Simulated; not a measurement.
## MnO: the effect of functional

Crystal: MnO.

```
Mn O
1.0
     0.00000    2.19385    2.19385
     2.19385    0.00000    2.19385
     2.19385    2.19385    0.00000
Mn O
1 1
Cartesian
  0.0000 0.0000 0.0000
  2.1939 2.1939 2.1939
```

The cell is a database's computed one.

The cell isn't the ideal one: volume scaled by 0.96.

Alike in all runs:

```yaml
Program: an electronic-structure code
Task: single point
Potentials_or_basis: all-electron LAPW, scalar-relativistic
Basis_error_allowed: 0.001 eV/atom
k_mesh: 10 × 10 × 10
Occupations: fermi-dirac, width 0.05 eV
Spin: collinear spin, ferromagnetic start
Starting_moments: "[4.0, 0.0] μB"
```

| functional | cutoff | pressure (GPa) | moment (μB) |
| --- | --- | --- | --- |
| LDA | 333 eV (chosen from the basis error) | -13.9 | 4.45 |
| PBEsol | 334 eV (chosen from the basis error) | ? | ? |
| r2SCAN | 334 eV (chosen from the basis error) | 7.2 | 4.99 |

Problem. What does the run with functional PBEsol give?

Solution. Pressure -4.1 GPa; moment 4.61 μB.

Caveats: a cell with one magnetic atom can't hold antiferromagnetic order, which such compounds often take.

Wall time of the runs with 2 atoms in the input: PBEsol single point, 8.6 s on 2 threads of Arm Neoverse V2; LDA single point, 14 s on 2 threads of Arm Neoverse N1; r2SCAN single point, 32 s on 2 threads of Arm Neoverse N1. This isn't a like-for-like benchmark. The hosts were shared, so the times are rough. The program was a development build.
